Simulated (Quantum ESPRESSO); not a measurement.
Here is a Quantum ESPRESSO 7.5 calculation.

pw.in

```
&CONTROL
  calculation = 'scf'
  prefix = 'pwscf'
  outdir = './tmp'
  pseudo_dir = './pseudo'
  tprnfor = .true.
  tstress = .true.
  disk_io = 'low'
/
&SYSTEM
  ibrav = 0
  nat = 3
  ntyp = 2
  ecutwfc = 36
  ecutrho = 216
  nbnd = 19
  occupations = 'smearing'
  smearing = 'fd'
  degauss = 0.00367493
/
&ELECTRONS
  conv_thr = 6d-10
  electron_maxstep = 120
  mixing_beta = 0.5
/
ATOMIC_SPECIES
Ba   137.3270 Ba.LDA_PW-JTH.UPF
F     18.9984 F.LDA_PW-JTH.UPF
CELL_PARAMETERS angstrom
   0.0000000000    3.1000500000    3.1000500000
   3.1000500000    0.0000000000    3.1000500000
   3.1000500000    3.1000500000    0.0000000000
ATOMIC_POSITIONS angstrom
Ba     0.0773772480    0.0116716883    0.0280585526
F      4.6456915293    4.6327984214    4.6238578772
F      1.5474426584    1.5564700040    1.5030158418
K_POINTS automatic
4 4 4 0 0 0
```

Contents of scf2.in:

```
&CONTROL
  calculation = 'scf'
  prefix = 'pwscf'
  outdir = './tmp'
  pseudo_dir = './pseudo'
  tprnfor = .true.
  tstress = .true.
  disk_io = 'low'
/
&SYSTEM
  ibrav = 0
  nat = 3
  ntyp = 2
  ecutwfc = 36
  ecutrho = 216
  nbnd = 19
  occupations = 'fixed'
/
&ELECTRONS
  conv_thr = 1d-11
  electron_maxstep = 120
  mixing_beta = 0.5
  startingpot = 'file'
  startingwfc = 'file'
/
ATOMIC_SPECIES
Ba   137.3270 Ba.LDA_PW-JTH.UPF
F     18.9984 F.LDA_PW-JTH.UPF
CELL_PARAMETERS angstrom
   0.0000000000    3.1000500000    3.1000500000
   3.1000500000    0.0000000000    3.1000500000
   3.1000500000    3.1000500000    0.0000000000
ATOMIC_POSITIONS angstrom
Ba     0.0773772480    0.0116716883    0.0280585526
F      4.6456915293    4.6327984214    4.6238578772
F      1.5474426584    1.5564700040    1.5030158418
K_POINTS automatic
4 4 4 0 0 0
```

File berry1.in:

```
&CONTROL
  calculation = 'nscf'
  prefix = 'pwscf'
  outdir = './tmp'
  pseudo_dir = './pseudo'
  disk_io = 'low'
  lberry = .true.
  gdir = 1
  nppstr = 8
/
&SYSTEM
  ibrav = 0
  nat = 3
  ntyp = 2
  ecutwfc = 36
  ecutrho = 216
  occupations = 'fixed'
/
&ELECTRONS
  conv_thr = 1d-10
  electron_maxstep = 120
  mixing_beta = 0.5
/
ATOMIC_SPECIES
Ba   137.3270 Ba.LDA_PW-JTH.UPF
F     18.9984 F.LDA_PW-JTH.UPF
CELL_PARAMETERS angstrom
   0.0000000000    3.1000500000    3.1000500000
   3.1000500000    0.0000000000    3.1000500000
   3.1000500000    3.1000500000    0.0000000000
ATOMIC_POSITIONS angstrom
Ba     0.0773772480    0.0116716883    0.0280585526
F      4.6456915293    4.6327984214    4.6238578772
F      1.5474426584    1.5564700040    1.5030158418
K_POINTS automatic
8 4 4 0 0 0
```

The input berry2.in:

```
&CONTROL
  calculation = 'nscf'
  prefix = 'pwscf'
  outdir = './tmp'
  pseudo_dir = './pseudo'
  disk_io = 'low'
  lberry = .true.
  gdir = 2
  nppstr = 8
/
&SYSTEM
  ibrav = 0
  nat = 3
  ntyp = 2
  ecutwfc = 36
  ecutrho = 216
  occupations = 'fixed'
/
&ELECTRONS
  conv_thr = 1d-10
  electron_maxstep = 120
  mixing_beta = 0.5
/
ATOMIC_SPECIES
Ba   137.3270 Ba.LDA_PW-JTH.UPF
F     18.9984 F.LDA_PW-JTH.UPF
CELL_PARAMETERS angstrom
   0.0000000000    3.1000500000    3.1000500000
   3.1000500000    0.0000000000    3.1000500000
   3.1000500000    3.1000500000    0.0000000000
ATOMIC_POSITIONS angstrom
Ba     0.0773772480    0.0116716883    0.0280585526
F      4.6456915293    4.6327984214    4.6238578772
F      1.5474426584    1.5564700040    1.5030158418
K_POINTS automatic
4 8 4 0 0 0
```

File berry3.in:

```
&CONTROL
  calculation = 'nscf'
  prefix = 'pwscf'
  outdir = './tmp'
  pseudo_dir = './pseudo'
  disk_io = 'low'
  lberry = .true.
  gdir = 3
  nppstr = 8
/
&SYSTEM
  ibrav = 0
  nat = 3
  ntyp = 2
  ecutwfc = 36
  ecutrho = 216
  occupations = 'fixed'
/
&ELECTRONS
  conv_thr = 1d-10
  electron_maxstep = 120
  mixing_beta = 0.5
/
ATOMIC_SPECIES
Ba   137.3270 Ba.LDA_PW-JTH.UPF
F     18.9984 F.LDA_PW-JTH.UPF
CELL_PARAMETERS angstrom
   0.0000000000    3.1000500000    3.1000500000
   3.1000500000    0.0000000000    3.1000500000
   3.1000500000    3.1000500000    0.0000000000
ATOMIC_POSITIONS angstrom
Ba     0.0773772480    0.0116716883    0.0280585526
F      4.6456915293    4.6327984214    4.6238578772
F      1.5474426584    1.5564700040    1.5030158418
K_POINTS automatic
4 4 8 0 0 0
```

Potentials or basis: JTH 2.0 LDA.

Run with:

```bash
$ OMP_NUM_THREADS=1 pw.x -in pw.in > pw.out
$ OMP_NUM_THREADS=1 pw.x -in scf2.in > scf2.out
$ OMP_NUM_THREADS=1 pw.x -in berry1.in > berry1.out
$ OMP_NUM_THREADS=1 pw.x -in berry2.in > berry2.out
$ OMP_NUM_THREADS=1 pw.x -in berry3.in > berry3.out
```

Question: What does it give for the band gap on the k mesh?

Answer: 6.39 eV, indirect (least direct gap 6.47 eV).

Question: Predict the largest force.

Answer: 0.343 eV/Å.

Berry phases in units of 2π:
```tsv
direction	ionic	electronic	their sum is defined modulo
a1	-0.148	0.148	1
a2	0.073	-0.020	1
a3	0.161	-0.146	1
```

Caveat: the k mesh is coarse (spacing up to 0.44 Å⁻¹), so the values aren't converged; this set's barium file shifts pressures by 1.5 GPa and gaps by 0.1 eV against other sets; spin-orbit coupling is left out, which moves the levels of the heavy elements. A k mesh can miss the band edges.

Cost: the Quantum ESPRESSO run behind this (3 atoms in its input) took 44 s of wall time on one thread of Arm Neoverse V1. The host was shared, so the time is rough.
